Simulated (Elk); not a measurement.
An Elk run on Hg with settings drawn from a wide range, so not all are converged; totals and levels move with the basis, and no second program has checked them. Level of theory: Elk 11.2.3 with local patches, DFT, AM05, all-electron APW+lo, Dirac cores, scalar-relativistic bands. Elk's input is in atomic units.

Command: `OMP_NUM_THREADS=1 elk` The run took 63 s on 1 thread of Arm Neoverse N1, with other jobs on the host, peak memory 0.09 GiB.

```
tasks
  0
  110
  115
  195

xctype
  30

rgkmax
  6.5

gmaxvr
  12

lmaxapw
  12

lmaxo
  8

lmaxi
  4

nrmtscf
  2.5

nempty
  4

epspot
  1e-05

epsengy
  0.0001

maxscl
  60

swidth
  0.002

stype
  3

lradstp
  4

mixtype
  3

hmaxvr
  6

tforce
  .true.

sppath
  './'

avec
  -3.96262520208 3.96262520208 3.45059198164
  3.96262520208 -3.96262520208 3.45059198164
  3.96262520208 3.96262520208 -3.45059198164

atoms
  1
  'Hg.in'
  1
  0.000000000000 0.000000000000 0.000000000000   0.000 0.000 0.000

ngridk
  12 12 12
```

Muffin-tin radii in the species files: Hg 2.80 bohr.

The cell is the one relaxed in the Materials Project (mp-569289), not relaxed further here; entries there can be hypothetical. The listed cell was then made from it by scaling, straining or moving an atom.

Spin–orbit coupling is left out, though it moves levels of the heavy atoms by tenths of an eV or more.

**Question.** What does the run give?

**Answer.** It converged; total energy -19651.4512 Ha, charge error 0.0000 e; sphere charges Hg 78.74 e; gap none; Hg core levels 1s 82984.1, 2s 14694.2, 2p1/2 14098.4, 2p3/2 12152.6, 3s 3483.6, 3p1/2 3215.5, 3p3/2 2784.6, 3d3/2 2340.8, 3d5/2 2248.4, 4s 762.5, 4p1/2 647.7, 4p3/2 543.4, 4d3/2 355.8, 4d5/2 336.4, 4f5/2 94.7, 4f7/2 90.5, 5s 114.3 eV below the Fermi level; 15 SCF iterations.
